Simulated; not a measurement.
## GaSb: the effect of functional

Crystal: GaSb.

```
CELL_PARAMETERS angstrom
-1.53487 2.63885 2.85421
1.53487 -2.63885 2.85421
1.53487 2.63885 -2.85421
ATOMIC_POSITIONS crystal
Sb 0.50000 0.50000 0.00000
Ga 0.00000 0.00000 0.00000
```

Measurements of this composition are mostly on another form, of space group No. 216.

The cell isn't the ideal one: volume scaled by 0.96.

Alike in all runs:

- Program: an electronic-structure code
- Task: single point
- Potentials or basis: all-electron LAPW, scalar-relativistic
- Basis error allowed: 0.001 eV/atom
- k mesh: 10 × 10 × 10
- Occupations: fermi-dirac, width 0.05 eV
- Spin: no spin polarisation

```tsv
functional	cutoff	pressure (GPa)
LDA	231 eV (chosen from the basis error)	-2.5
PBEsol	230 eV (chosen from the basis error)	?
r2SCAN	230 eV (chosen from the basis error)	0.6
```

Q: What does the run with functional PBEsol give?

A: Pressure -0.9 GPa.

Wall times with 2 atoms in the input: PBEsol single point, 21 s; LDA single point, 21 s; r2SCAN single point, 27 s. They ran on one thread of Intel Xeon Platinum 8559C (Emerald Rapids). This isn't a like-for-like benchmark. The hosts were shared with other jobs. The program was a development build.
